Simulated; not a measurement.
ZrRh: levels along high-symmetry lines

```
CELL_PARAMETERS angstrom
3.28272 0.00000 0.00000
0.00000 3.28272 0.00000
0.00000 0.00000 3.28272
ATOMIC_POSITIONS crystal
Zr 0.50000 0.50000 0.50000
Rh 0.00000 0.00000 0.00000
```

Atom numbers follow the list: Zr1, Rh2.

Structure from Materials Project entry mp-2808 (possibly hypothetical), not relaxed further.

Spin polarisation is left out, and whether a magnetic state lies lower isn't shown here.

Level of theory: DFT, r2SCAN, all-electron LAPW, scalar-relativistic.

Sampling and basis: a Γ-centred 12×12×12 k mesh, Fermi–Dirac smearing of 0.05 eV, basis error target 1 meV/atom, no spin polarisation.

Points in fractions of the reciprocal vectors of this cell: Γ (0, 0, 0), X (0, 0.5, 0), M (0.5, 0.5, 0), R (0.5, 0.5, 0.5). The path joins them by straight lines in the order Γ–X–M–Γ–R–X–R–M; legs that retrace an earlier one aren't tabulated. Energies are in eV from the Fermi level.

Problem. Is there a gap?

Solution. none: with an odd electron count and no spin polarisation the bands can't all be full, a metal in this set-up (spin order or a larger cell could open a gap).

Problem. List the levels between -8 and 2.5 eV at the symmetry points.

Solution. 
Γ: -7.37, -5.26 (×2), -2.53 (×3), 1.16 (×2)
X: -4.26, -3.85, -3.72, -2.67 (×2), -2.01, -1.22, 0.14, 0.85 (×2)
M: -5.41, -5.16, -3.79 (×2), -1.10, -0.30, 1.04 (×2), 1.80
R: -3.55 (×3), -2.34 (×3), -1.04 (×2)

Time and hardware: the run behind this (2 atoms in its input) took 20 s of wall time on one thread (processor not recorded). The program was a development build.
